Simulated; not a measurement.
SCF log, HgF

The cell (4 atoms) is HgF in the coordinates of a database entry, unrelaxed (space group I4/mmm). Forces or pressure are large there, so the entry is far from the computed equilibrium and may be faulty or of a sample under other conditions. Source: COD entry 9008977; it may be a high-temperature, high-pressure or metastable form.

Level of theory: DFT, PBE, PAW, plane waves, scalar-relativistic.

Input:

```yaml
crystal:
  lattice:
    - [-1.83, 1.83, 5.45]
    - [1.83, -1.83, 5.45]
    - [1.83, 1.83, -5.45]
  atoms:
    - { symbol: Hg, position: [0.111, 0.111, 0.0] }
    - { symbol: Hg, position: [0.889, 0.889, 0.0] }
    - { symbol: F, position: [0.323, 0.323, 0.0] }
    - { symbol: F, position: [0.677, 0.677, 0.0] }
hamiltonian:
  xc: pbe
  pseudopotentials: { kind: paw }
basis:
  ecutwfc: 420
kpoints:
  mp_grid: { grid: [7, 7, 9] }
scf:
  occupations: { method: tetrahedron }
  lower_state_search: "off"
  max_iter: 70
output:
  forces: true
  stress: true
```

Command:
```sh
dft run input.yaml --threads 2 --pin off --max-ram 5120MiB --backend cpu --events-out ev --progress --plain --runs-dir out
```

Program output, abridged:

```
Warning: output.forces, output.stress, relax.cell or npt_langevin: where a Kohn–Sham band that disperses or a degenerate level is filled in part under the method tetrahedron, the forces or the stress that this run publishes need not agree with its energy (scf.occupations.method in the input reference, under Limitations); prefer a smearing scheme for the forces or the stress
Warning: crystal.symmetry: narrowed to the stabiliser of the k-point mesh — unitary ops 16 → 4; excluded 12 operations that carry a point of the 7×7×9 mesh (shift [0, 0, 0]) off the mesh (the run samples exactly the mesh kpoints.mp_grid names, as under crystal.symmetry.detect: false, and its converged state has the mesh's symmetry, not the crystal's; [...]
basis.fft_grid_basis auto: the FFT boxes are laid along the combinations [[1, 0, 1], [0, 1, 1], [0, 0, 1]] of the cell's own vectors, 3.660, 3.660 and 6.033 Å long. The dense box has 25×25×45 points. Along the cell's own vectors, as sized, it would have 45×45×45, 3.24 times as many. [...]
Pseudopotentials: kind: paw
Pseudopotential: Hg, paw, valence charge 20, recommended cutoff 420 eV (normal), Hg.paw
Pseudopotential: F, paw, valence charge 7, recommended cutoff 420 eV (normal), F.paw
Functional definition: PBE
Crystal: 4 atoms, lattice volume = 73.006 Å³
Basis set: ecut = 420 eV, 1407 PW (Γ), FFT grids on a1+a3, a2+a3, a3, exchange–correlation on 50×50×90 points (8 copies of the dense FFT grid, shifted against one another)
Bands: 33, of which v1, the nominal top of the filled ones, is band 27 counted from 1 (26 counted from 0)
Symmetry: 4 space group operations
k-points: 128 of 441
Non-local potential: Hg, projectors of the file, l = 0: 3, l = 1: 2, l = 2: 2, l = 3: 1
Non-local potential: F, projectors of the file, l = 0: 2, l = 1: 2, l = 2: 1
Initial density: superposition of atomic densities (neutral atoms: chi_scale 0, normalization atom), corrected by the library's trained network
Initial wavefunctions: pseudopotential atomic-orbital guess
Functional: x = pbe(κ = 0.804, μ = 0.2195149727645171), c = pbe(β = 0.06672455060314922)
SCF iter   1: F=—  HF=-29242.584443 eV  |F-HF|=—  |Δ(HF+E_count)|=         —  Δρ=3.09e-3  dr2=4.13e-3  ethr=1.77e-3  ⟨swp⟩=6.0  Hψ=16512  notcnv=0
preconditioner: auto → Resta (q_TF=auto, 2.595 Å⁻¹)  ε∞=5.0  [insulator: Δε(μ)=1.523 eV  Ē_g=13.317 eV  n_scr=24 (ndim 8)  ℏωp=26.8 eV  f_vac=0.097  ε∞_Penn≈5.0]
SCF iter   2: F=—  HF=-29242.587030 eV  |F-HF|=—  |Δ(HF+E_count)|=   2.59e-3  Δρ=1.30e-3  dr2=8.66e-4  ethr=7.65e-6  ⟨swp⟩=2.8  Hψ=8636  notcnv=0  defer=191
SCF iter   3: F=—  HF=-29242.587006 eV  |F-HF|=—  |Δ(HF+E_count)|=   2.35e-5  Δρ=4.49e-4  dr2=1.41e-4  ethr=1.60e-6  ⟨swp⟩=2.3  Hψ=6831  notcnv=0  defer=191
SCF iter   4: F=—  HF=-29242.586998 eV  |F-HF|=—  |Δ(HF+E_count)|=   8.57e-6  Δρ=1.68e-4  dr2=1.86e-5  ethr=2.61e-7  ⟨swp⟩=2.7  Hψ=6356  notcnv=0  defer=191
SCF iter   5: F=—  HF=-29242.586950 eV  |F-HF|=—  |Δ(HF+E_count)|=   4.80e-5  Δρ=9.08e-5  dr2=5.59e-6  ethr=3.45e-8  ⟨swp⟩=2.6  Hψ=7243  notcnv=0  defer=191
SCF iter   6: F=—  HF=-29242.586950 eV  |F-HF|=—  |Δ(HF+E_count)|=   8.25e-8  Δρ=2.13e-5  dr2=3.45e-7  ethr=1.03e-8  ⟨swp⟩=2.6  Hψ=5993  notcnv=0  defer=191
SCF iter   7: F=-29242.586950 eV  HF=-29242.586950 eV  |F-HF|=2.18e-10  |Δ(HF+E_count)|=   2.73e-7  Δρ=6.93e-6  dr2=2.91e-8  ethr=1.85e-10  ⟨swp⟩=6.1  Hψ=15695  notcnv=0
the band table was not solved further: it holds the bands as the self-consistency loop left them (on a frozen-density pass, as that pass's own solve left them): under tetrahedron occupations the density rests on a record of the degenerate levels that were filled as one, which a solve that changes the bands would l [...]
SCF 1 converged in 7 iterations: F = -29242.586950 eV  dr2 = 2.91e-8
  greatest PAW one-centre occupation: 1.000 electrons in one spin orbital (limit 2), on the Hg atom at site 1 (counted from 0), in its partial waves of l = 0
SCF converged after 7 iterations
Stability not checked: this state was not tested for a lower state beside it, because cold or Methfessel-Paxton smearing, or corrected tetrahedra, fill the levels in a way that the test cannot read (fill_not_monotonic; see scf.lower_state_search)
Free energy (F): -29242.586950 eV
Harris-Foulkes:  -29242.586950 eV  (|F-HF|=2.18e-10)
Internal energy: -29242.586950 eV  (E = F + TS)
E sigma→0 (E₀):  -29242.586950 eV
Fermi energy:    7.920841 eV
--- Per-component energies (eV) ---
  E_band       = -963.028552
  E_kinetic    = 1618.623957
  E_local      = -6826.882298  (includes V_loc(G=0)·N_el)
  E_nonlocal   = 295.080013
  E_hartree    = 2846.401035
  E_xc         = -598.708523
  E_vxc        = -726.675181  (∫ρ·V_xc dr)
  E_paw        = -20290.658850  (= ΣΔE_a)
  E_vpaw       = -1015.988341  (= ΣTr[D̂ρ^β])
  E_aug_tail   = 0.006057  (compensation charges beyond the density's cutoff)
  E_ewald      = -6286.448340
  E_smearing   = -0.000000  (= −TS)
  E_closure    = 0.000000  (closes the sum)
  Σ components = -29242.586950   (vs F -29242.586950, Δ=0.00e0)
--- Forces (eV/Å), atoms counted from 1 ---
  atom   1  Hg     0.00000167     0.00000167     2.55380395
  atom   2  Hg    -0.00000167    -0.00000167    -2.55380395
  atom   3  F      0.00000089     0.00000089    -0.66754442
  atom   4  F     -0.00000089    -0.00000089     0.66754442
  max |Σ_I F_I| component: 1.11e-16 eV/Å
--- Stress (GPa, compression-positive) ---
        2.216303       0.000000      -0.000026
        0.000000       2.216303      -0.000026
       -0.000026      -0.000026       7.449449
  P = ⅓ Tr σ = 3.9607 GPa (39.607 kbar)
--- Band table (eV; the first three rows and the last of 128) ---
  k-point 0: bands = ["-104.6496", "-104.6314", "-53.3997", "-53.1013", "-53.0738", "-53.0738", "-53.0459", "-53.0459", "-13.1611", "-12.8585", "1.1805", "2.7394", "2.7394", "3.0691", "3.3533", "3.6429", "3.6504", "3.6504", "3.9294", "4.2694", "4.2985", "4.6194", "5.6409", "5.9343", "5.9343", "5.9419", "5.9419", "11.4264", "13.9772", "17.8426", "17.8426", "20.5529", "21.0623"]
  k-point 1: bands = ["-104.6496", "-104.6314", "-53.3996", "-53.1013", "-53.0742", "-53.0741", "-53.0462", "-53.0462", "-13.1351", "-12.8666", "1.2019", "2.6682", "2.7085", "3.1359", "3.3104", "3.4753", "3.5036", "3.6942", "3.9918", "4.2679", "4.3333", "4.6472", "5.2865", "5.9315", "5.9431", "6.1542", "6.6760", "11.6060", "14.1941", "16.7333", "16.8088", "19.2384", "20.2712"]
  k-point 2: bands = ["-104.6495", "-104.6314", "-53.3994", "-53.1014", "-53.0750", "-53.0749", "-53.0469", "-53.0468", "-13.0718", "-12.8902", "1.2519", "2.4719", "2.6453", "3.2099", "3.2272", "3.3150", "3.4070", "3.7961", "4.0332", "4.2445", "4.4450", "4.6536", "5.4090", "5.9004", "5.9129", "6.5731", "7.3703", "12.0350", "14.4674", "15.1680", "15.7974", "17.9303", "18.3422"]
  k-point 127: bands = ["-104.6496", "-104.6315", "-53.3989", "-53.1021", "-53.0745", "-53.0740", "-53.0461", "-53.0457", "-13.1311", "-12.8724", "1.3762", "2.3992", "2.4769", "3.0221", "3.1245", "3.4591", "3.5711", "3.7815", "3.7976", "4.2769", "4.2988", "5.2688", "5.5231", "5.6329", "6.0728", "6.5526", "7.0956", "9.4981", "15.9376", "16.8335", "17.9950", "20.0908", "20.7899"]
```

Gaps of semilocal functionals run low against measured ones. The mesh has less symmetry than the lattice, which lowers the symmetry of the run.

The run took 5.5 s on 2 threads of Arm Neoverse V2, on a shared host, peak memory 0.47 GiB.
